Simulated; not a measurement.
This is a field-response calculation (clamped ions) with a PAW code on InS (started from an entry of an open crystallographic database); the level of theory is r2SCAN. The geometry is the r2SCAN minimum.

```yaml
crystal:
  lattice:
    - [4.6976870713, 0.0, 0.0]
    - [0.0, 10.6714501108, 0.0]
    - [0.0, 0.0, 3.9643781542]
  atoms:
    - { symbol: In, position: [0.1236336003, 0.11937269, 0.0] }
    - { symbol: In, position: [0.8763663997, 0.88062731, 0.0] }
    - { symbol: In, position: [0.6236336003, 0.38062731, 0.5] }
    - { symbol: In, position: [0.3763663997, 0.61937269, 0.5] }
    - { symbol: S, position: [0.9580410959, 0.3444853996, 0.0] }
    - { symbol: S, position: [0.0419589041, 0.6555146004, 0.0] }
    - { symbol: S, position: [0.4580410959, 0.1555146004, 0.5] }
    - { symbol: S, position: [0.5419589041, 0.8444853996, 0.5] }
kpoints:
  mp_grid: { grid: [4, 2, 6] }
hamiltonian:
  xc: r2scan
scf:
  occupations: { method: fixed }
dielectric: {}
```

In the abridged output below, numbers in square brackets stand for lines, or ends of lines, that were taken out.
```
Functional definition: r2SCAN
Crystal: 8 atoms, lattice volume = 198.739 Å³
[1]
[2]
Symmetry: 8 space group operations
k-points: 28 of 48 (irreducible under 1 space group operation, time reversal used)
SCF converged after 9 iterations
Free energy (F): -26076.151734 eV
Fermi energy:    6.328426 eV
--- Dielectric response (ions clamped): 3 representative field directions + reference, inside a basis on a mesh of 192 k-points ---
  ε∞ (high-frequency dielectric tensor):
[3]
  Born effective charges Z* (e; rows j = field, columns β = displacement):
    site 0:
[4]
    site 1:
[5]
    site 2:
[6]
    site 3:
[7]
    site 4:
[8]
    site 5:
[9]
    site 6:
[10]
    site 7:
[11]
  ε∞ is read to err by 8.9e-2, Z* by 2.8e-2 e
```

**Question.** Fill in the blanks. They hold ε∞ (with the ionic part, where printed), the Born charges, cutoff and plane waves at Γ, the band count.

**Answer.**
```
[1]
Basis set: ecut = 500 eV, 5057 PW (Γ)
[2]
Bands: 46, of which v1, the nominal top of the filled ones, is band 38 counted from 1 (37 counted from 0)
[3]
        6.843668     0.000000     0.000000
        0.000000     9.479101     0.000000
        0.000000     0.000000     7.205632
[4]
         2.27217   -0.62236    0.00000
         0.33090    2.72188    0.00000
         0.00000    0.00000    2.72788
[5]
         2.27217   -0.62236    0.00000
         0.33090    2.72188    0.00000
         0.00000    0.00000    2.72788
[6]
         2.27217    0.62236    0.00000
        -0.33090    2.72188    0.00000
         0.00000    0.00000    2.72788
[7]
         2.27217    0.62236    0.00000
        -0.33090    2.72188    0.00000
         0.00000    0.00000    2.72788
[8]
        -2.27217    0.66858    0.00000
         0.60996   -2.72188    0.00000
         0.00000    0.00000   -2.72788
[9]
        -2.27217    0.66858    0.00000
         0.60996   -2.72188    0.00000
         0.00000    0.00000   -2.72788
[10]
        -2.27217   -0.66858    0.00000
        -0.60996   -2.72188    0.00000
         0.00000    0.00000   -2.72788
[11]
        -2.27217   -0.66858    0.00000
        -0.60996   -2.72188    0.00000
         0.00000    0.00000   -2.72788
```

Run as `dft run input.yaml --threads 4 --pin off --max-ram 7372MiB --backend cpu --events-out ev --progress --plain --runs-dir out`. Wall time 2.2 min on 4 threads of Intel(R) Xeon(R) Platinum 8488C (Sapphire Rapids) (shared host), load about 0.4 per core; peak host memory 2.8 GiB.

No spin polarisation and no zero-point or thermal motion.
